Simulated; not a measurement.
Crystal: CrWN2.

```xyz
4
Lattice="1.4285 0.8247 5.3295 -1.4285 0.8247 5.3295 0.0000 -1.6494 5.3295" Properties=species:S:1:pos:R:3 pbc="T T T"
W     0.0000    0.0000    0.0258
Cr    0.0000    0.0000    2.6846
N     0.0000    0.0000   12.0336
N     0.0000    0.0000    9.3222
```

The cell comes from a database or a generator and needn't be the stable form of this composition.

Program: an electronic-structure code. Alike in all runs: task band structure; level LDA+U; potentials or basis built-in PAW; spin collinear, ferromagnetic start; cell as given; k mesh 11 × 11 × 11; cutoff (eV) 420; smearing fermi-dirac 0.05 eV.

Question: Order these runs on this cell by their pressure, lowest first.
A. U Cr d U = 4 eV, W d U = 4 eV
B. U Cr d U = 3 eV, W d U = 3 eV
C. U Cr d U = 2 eV, W d U = 2 eV
D. U Cr d U = 1 eV, W d U = 1 eV
E. U Cr d U = 5 eV, W d U = 5 eV

Answer: D (-8.8 GPa), C (-4.7 GPa), B (1.1 GPa), A (5.0 GPa), E (8.0 GPa).

Caveats: the magnetic or orbital state may not be the lowest; a cell with one magnetic atom can't hold antiferromagnetic order, which such compounds often take; the PAW data sets come from PBE, with cores solved anew for the run's functional, which leaves a small shift of forces and pressure.

Timing: 5 timed runs behind this (LDA+U band structure; inputs of 4 atoms) took 74 s to 5.4 min of wall time each (median 3.9 min), on 2 threads of Intel Xeon Platinum 8488C (Sapphire Rapids). The hosts were shared with other jobs. The program was a development build.
